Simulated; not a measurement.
A strain series on PtSeS (P3m1) from a database of computed structures with HSE06; the unstrained cell is the r2SCAN+rVV10 minimum. Spin-unpolarised throughout; all numbers are computed.

Input of the unstrained run:
```yaml
crystal:
  lattice:
    - [3.6419183346, 0.0, 0.0]
    - [-1.8209591673, 3.1539937962, 0.0]
    - [0.0, 0.0, 5.1721003845]
  atoms:
    - { symbol: Pt, position: [0.3333333333, 0.6666666667, 0.0079363736] }
    - { symbol: Se, position: [0.0, 0.0, 0.75170387] }
    - { symbol: S, position: [0.6666666667, 0.3333333333, 0.2403597564] }
kpoints:
  mp_grid: { grid: [6, 6, 4] }
  band_path:
    path:
      - [0.0, 0.0, 0.0]
      - [0.5, 0.0, 0.0]
      - [0.3333333333, 0.3333333333, 0.0]
      - [0.0, 0.0, 0.5]
      - [0.5, 0.0, 0.5]
      - [0.3333333333, 0.3333333333, 0.5]
      - [0.0, 0.25, 0.3333333333]
      - [0.0, 0.283854, 0.295573]
    npoints: 1
hamiltonian:
  xc: hse06
scf:
  occupations: { method: fermi_dirac, width: 0.02 }
  n_extra_bands: 4
output:
  forces: true
  stress: true
  eigenvalues: true
```

Its main results, and the levels near the gap at the points of the path (eV from the Fermi energy, bands numbered from 0, names kept under strain):
```
Crystal: 3 atoms, lattice volume = 59.410 Å³
Basis set: ecut = 420 eV, 1145 PW (Γ)
Symmetry: 6 space group operations
Space group: P3m1 (ITA 156)
k-points: 24 of 144 (time reversal used)
Free energy (F): -18899.468458 eV
Fermi energy:    11.782488 eV
--- Forces (eV/Å), atoms counted from 1 ---
  atom   1  Pt      0.00000      0.00000    -0.01893
  atom   2  Se      0.00000      0.00000      0.34842
  atom   3  S       0.00000      0.00000    -0.32946
--- Stress (GPa, compression-positive) ---
       -1.074130       0.000000       0.000000
        0.000000      -1.074130       0.000000
        0.000000       0.000000      -0.182576
  P = ⅓ Tr σ = -0.7769 GPa (-7.769 kbar)
```
```tsv
point	band_17	band_18	band_19	band_20	band_21	band_22
Γ	-1.588	-1.588	-0.292	1.896	1.896	4.425
M	-4.208	-4.003	-3.632	1.215	2.580	5.417
K	-3.453	-2.638	-2.469	0.306	0.621	4.959
A	-2.314	-1.896	-1.896	2.591	2.591	5.440
L	-4.147	-3.477	-2.092	1.478	2.063	5.062
H	-4.582	-3.369	-3.219	1.858	2.423	7.157
(0,1/4,1/3)	-2.189	-1.939	-0.990	0.334	1.373	4.983
(0,0.284,0.296)	-2.419	-2.170	-0.983	0.241	1.417	4.858
```

Uniaxial -1.35 % along z, other directions held. The input changes in these blocks:
```yaml
crystal:
  lattice:
    - [3.6419183346, 0.0, 0.0]
    - [-1.8209591673, 3.1539937962, 0.0]
    - [0.0, 0.0, 5.1022770293]
  atoms:
    - { symbol: Pt, position: [0.3333333333, 0.6666666667, 0.0080636373] }
    - { symbol: Se, position: [0.0, 0.0, 0.7487497068] }
    - { symbol: S, position: [0.6666666667, 0.3333333333, 0.2431866559] }
kpoints:
  mp_grid: { grid: [6, 6, 4] }
  band_path:
    path:
      - [0.0, 0.0, 0.0]
      - [0.5, 0.0, 0.0]
      - [0.3333333333, 0.3333333333, 0.0]
      - [0.0, 0.0, 0.5]
      - [0.5, 0.0, 0.5]
      - [0.3333333333, 0.3333333333, 0.5]
      - [0.0, 0.25, 0.3333333333]
      - [0.0, 0.28776, 0.292969]
    npoints: 1
```

```
Crystal: 3 atoms, lattice volume = 58.608 Å³
Basis set: ecut = 420 eV, 1145 PW (Γ)
Symmetry: 6 space group operations
Space group: P3m1 (ITA 156)
k-points: 24 of 144 (time reversal used)
Free energy (F): -18899.458500 eV
Fermi energy:    12.062279 eV
--- Forces (eV/Å), atoms counted from 1 ---
  atom   1  Pt      0.00000      0.00000    -0.02121
  atom   2  Se      0.00000      0.00000      0.34140
  atom   3  S       0.00000      0.00000    -0.32017
--- Stress (GPa, compression-positive) ---
       -0.681495       0.000000       0.000000
        0.000000      -0.681495       0.000000
        0.000000       0.000000       0.185352
  P = ⅓ Tr σ = -0.3925 GPa (-3.925 kbar)
```
```tsv
point	band_17	band_18	band_19	band_20	band_21	band_22
Γ	-1.634	-1.634	-0.231	1.796	1.796	4.303
M	-4.319	-4.108	-3.674	1.134	2.586	5.436
K	-3.449	-2.663	-2.502	0.245	0.544	4.885
A	-2.322	-1.984	-1.984	2.577	2.577	5.427
L	-4.207	-3.514	-2.071	1.369	2.027	5.101
H	-4.688	-3.449	-3.300	1.892	2.457	7.161
(0,1/4,1/3)	-2.214	-1.976	-0.988	0.300	1.266	4.902
(0,0.288,0.293)	-2.470	-2.241	-0.990	0.190	1.324	4.786
```

HSE06: the gap goes from 0.534 to 0.421 eV (-0.113 eV); the edges go from Γ → (0, 0.284, 0.296) to Γ → (0, 0.288, 0.293); with HSE06 the top three valence levels at Γ, grouped 1+2 from the top over 1296 meV, become 1+2 over 1403 meV.

Isotropic +3.83 % on every length. The input changes in these blocks:
```yaml
crystal:
  lattice:
    - [3.7814038068, 0.0, 0.0]
    - [-1.8907019034, 3.2747917586, 0.0]
    - [0.0, 0.0, 5.3701918292]
  atoms:
    - { symbol: Pt, position: [0.3333333333, 0.6666666667, 0.0069508016] }
    - { symbol: Se, position: [0.0, 0.0, 0.7727960308] }
    - { symbol: S, position: [0.6666666667, 0.3333333333, 0.2202531676] }
kpoints:
  mp_grid: { grid: [6, 6, 4] }
  band_path:
    path:
      - [0.0, 0.0, 0.0]
      - [0.5, 0.0, 0.0]
      - [0.3333333333, 0.3333333333, 0.0]
      - [0.0, 0.0, 0.5]
      - [0.5, 0.0, 0.5]
      - [0.3333333333, 0.3333333333, 0.5]
      - [0.0, 0.25, 0.3333333333]
      - [0.0, 0.143229, 0.080729]
      - [0.0, 0.283854, 0.289062]
    npoints: 1
scf:
  occupations: { method: fixed }
  n_extra_bands: 4
```

```
Crystal: 3 atoms, lattice volume = 66.501 Å³
Basis set: ecut = 420 eV, 1277 PW (Γ)
Symmetry: 6 space group operations
Space group: P3m1 (ITA 156)
k-points: 24 of 144 (time reversal used)
Free energy (F): -18899.356718 eV
Fermi energy:    9.268095 eV
--- Forces (eV/Å), atoms counted from 1 ---
  atom   1  Pt      0.00000      0.00000    -0.00820
  atom   2  Se      0.00000      0.00000      0.33146
  atom   3  S       0.00000      0.00000    -0.32322
--- Stress (GPa, compression-positive) ---
       -9.549627       0.000000       0.000000
        0.000000      -9.549627       0.000000
        0.000000       0.000000      -1.600126
  P = ⅓ Tr σ = -6.8998 GPa (-68.998 kbar)
```
```tsv
point	band_17	band_18	band_19	band_20	band_21	band_22
Γ	-1.102	-1.102	0.000	2.569	2.569	5.051
M	-3.355	-2.952	-2.721	1.822	2.932	5.558
K	-2.579	-2.129	-1.957	1.063	1.377	6.014
A	-1.709	-1.261	-1.261	2.951	2.951	5.927
L	-3.195	-3.078	-1.405	2.216	2.286	5.526
H	-3.317	-2.550	-2.386	2.181	2.628	7.269
(0,1/4,1/3)	-1.554	-1.526	-0.473	0.905	2.147	5.570
(0,0.143,0.081)	-1.566	-1.218	0.012	1.784	2.376	5.993
(0,0.284,0.289)	-1.825	-1.773	-0.386	0.804	2.186	5.454
```

HSE06: the gap goes from 0.534 to 0.793 eV (+0.259 eV); the edges go from Γ → (0, 0.284, 0.296) to (0, 0.143, 0.081) → (0, 0.284, 0.289); with HSE06 the top three valence levels at Γ, grouped 1+2 from the top over 1296 meV, become 1+2 over 1102 meV.

Another run changes these blocks:
```yaml
crystal:
  lattice:
    - [3.5475926497, 0.0, 0.0]
    - [-1.7737963249, 3.0723053569, 0.0]
    - [0.0, 0.0, 5.4996630835]
  atoms:
    - { symbol: Pt, position: [0.3333333333, 0.6666666667, 0.0079650317] }
    - { symbol: Se, position: [0.0, 0.0, 0.7565747078] }
    - { symbol: S, position: [0.6666666667, 0.3333333333, 0.2354602605] }
kpoints:
  mp_grid: { grid: [6, 6, 4] }
  band_path:
    path:
      - [0.0, 0.0, 0.0]
      - [0.5, 0.0, 0.0]
      - [0.3333333333, 0.3333333333, 0.0]
      - [0.0, 0.0, 0.5]
      - [0.5, 0.0, 0.5]
      - [0.3333333333, 0.3333333333, 0.5]
      - [0.0, 0.25, 0.3333333333]
      - [0.0, 0.15625, 0.171875]
      - [0.0, 0.270833, 0.317708]
    npoints: 1
scf:
  occupations: { method: fixed }
  n_extra_bands: 4
output:
  forces: true
  stress: true
  eigenvalues: true
  write_density: true
  write_potential: true
  elf: true
  volumetric_format: npy
```

```
Crystal: 3 atoms, lattice volume = 59.942 Å³
Basis set: ecut = 420 eV, 1153 PW (Γ)
Symmetry: 6 space group operations
Space group: P3m1 (ITA 156)
k-points: 24 of 144 (time reversal used)
Free energy (F): -18899.451906 eV
Fermi energy:    10.892702 eV
--- Forces (eV/Å), atoms counted from 1 ---
  atom   1  Pt      0.00000      0.00000    -0.02430
  atom   2  Se      0.00000      0.00000      0.36970
  atom   3  S       0.00000      0.00000    -0.34537
--- Stress (GPa, compression-positive) ---
        3.958850       0.000000       0.000000
        0.000000       3.958850       0.000000
        0.000000       0.000000      -0.358873
  P = ⅓ Tr σ = 2.5196 GPa (25.196 kbar)
```
```tsv
point	band_17	band_18	band_19	band_20	band_21	band_22
Γ	-0.670	-0.670	0.000	2.916	2.916	5.586
M	-3.438	-2.951	-2.918	2.186	3.274	6.161
K	-3.097	-1.865	-1.666	1.135	1.537	5.610
A	-1.761	-0.867	-0.867	3.378	3.378	6.219
L	-3.319	-2.567	-1.745	2.480	3.104	5.465
H	-3.826	-2.493	-2.340	2.395	3.034	7.897
(0,1/4,1/3)	-1.580	-1.015	-0.419	1.132	2.382	6.026
(0,0.156,0.172)	-1.568	-0.715	-0.064	1.998	2.561	6.711
(0,0.271,0.318)	-1.685	-1.141	-0.455	1.106	2.387	5.879
```

Question: Which strain is this, and what did it do?

Answer: Epitaxial -2.59 % in the xy plane, free normal strain +6.33 %, atoms relaxed again. HSE06: the gap goes from 0.534 to 1.106 eV (+0.572 eV); the edges go from Γ → (0, 0.284, 0.296) to Γ → (0, 0.271, 0.318); with HSE06 the top three valence levels at Γ, grouped 1+2 from the top over 1296 meV, become 1+2 over 670 meV.

Xy shear, engineering strain (angle) -2.91 %. The input changes in these blocks:
```yaml
crystal:
  lattice:
    - [3.6419183346, -0.0529899117, 0.0]
    - [-1.8668497771, 3.1804887521, 0.0]
    - [0.0, 0.0, 5.1721003845]
  atoms:
    - { symbol: Pt, position: [0.332968074, 0.6666763815, 0.0079345175] }
    - { symbol: Se, position: [0.0045804892, 9.1716e-05, 0.7517411703] }
    - { symbol: S, position: [0.6624514368, 0.3332319025, 0.2403243122] }
kpoints:
  mp_grid: { grid: [6, 6, 4] }
  band_path:
    path:
      - [0.0, 0.0, 0.0]
      - [0.5, 0.0, 0.0]
      - [0.3333333333, 0.3333333333, 0.0]
      - [0.0, 0.0, 0.5]
      - [0.5, 0.0, 0.5]
      - [0.3333333333, 0.3333333333, 0.5]
      - [0.0, 0.25, 0.3333333333]
      - [0.283854, -0.286458, 0.295573]
    npoints: 1
```

```
Crystal: 3 atoms, lattice volume = 59.397 Å³
Basis set: ecut = 420 eV, 1159 PW (Γ)
Symmetry: 1 space group operations
Space group: P1 (ITA 1)
k-points: 76 of 144 (time reversal used)
Free energy (F): -18899.457544 eV
Fermi energy:    11.783183 eV
--- Forces (eV/Å), atoms counted from 1 ---
  atom   1  Pt      0.00075    -0.00009    -0.01946
  atom   2  Se      0.00657      0.00002      0.34318
  atom   3  S     -0.00732      0.00006    -0.32367
--- Stress (GPa, compression-positive) ---
       -1.031268       2.080454      -0.498109
        2.080454      -1.037366      -0.013880
       -0.498109      -0.013880      -0.109471
  P = ⅓ Tr σ = -0.7260 GPa (-7.260 kbar)
```
```tsv
point	band_17	band_18	band_19	band_20	band_21	band_22
Γ	-1.703	-1.472	-0.284	1.891	1.904	4.433
M	-4.153	-4.096	-3.613	1.249	2.562	5.279
K	-3.452	-2.656	-2.441	0.298	0.635	4.961
A	-2.310	-1.977	-1.799	2.565	2.612	5.429
L	-4.054	-3.622	-2.057	1.437	2.141	4.939
H	-4.578	-3.362	-3.212	1.853	2.428	7.152
(0,1/4,1/3)	-2.221	-1.907	-0.984	0.335	1.377	4.994
(0.284,-0.286,0.296)	-2.438	-2.076	-1.044	0.198	1.455	4.960
```

HSE06: the gap goes from 0.534 to 0.483 eV (-0.051 eV); the edges go from Γ → (0, 0.284, 0.296) to Γ → (0.284, -0.286, 0.296); with HSE06 the top three valence levels at Γ, grouped 1+2 from the top over 1296 meV, become 1+1+1 over 1419 meV.

Spin-orbit coupling is left out, which matters wherever the heavy atoms make up the band edges.

The program warns that its thresholds are loose for a hybrid's stress.

The meshes of the hybrids are coarse, so their gaps aren't converged to the digits shown.

The splittings at Γ are without spin-orbit coupling, which regroups them where it is of like size or larger.

Run times: 5 timed runs behind this (HSE06 single point; inputs of 3 atoms) took 1.8 to 2.7 min of wall time each (median 1.8 min), on 4 threads of Intel Xeon at 2.7 GHz. Launch command: `dft run input.yaml --threads 4 --pin off --max-ram 4608MiB --backend cpu --events-out ev --progress --plain --runs-dir out`. The hosts were shared, so the times are rough. The program was a development build.
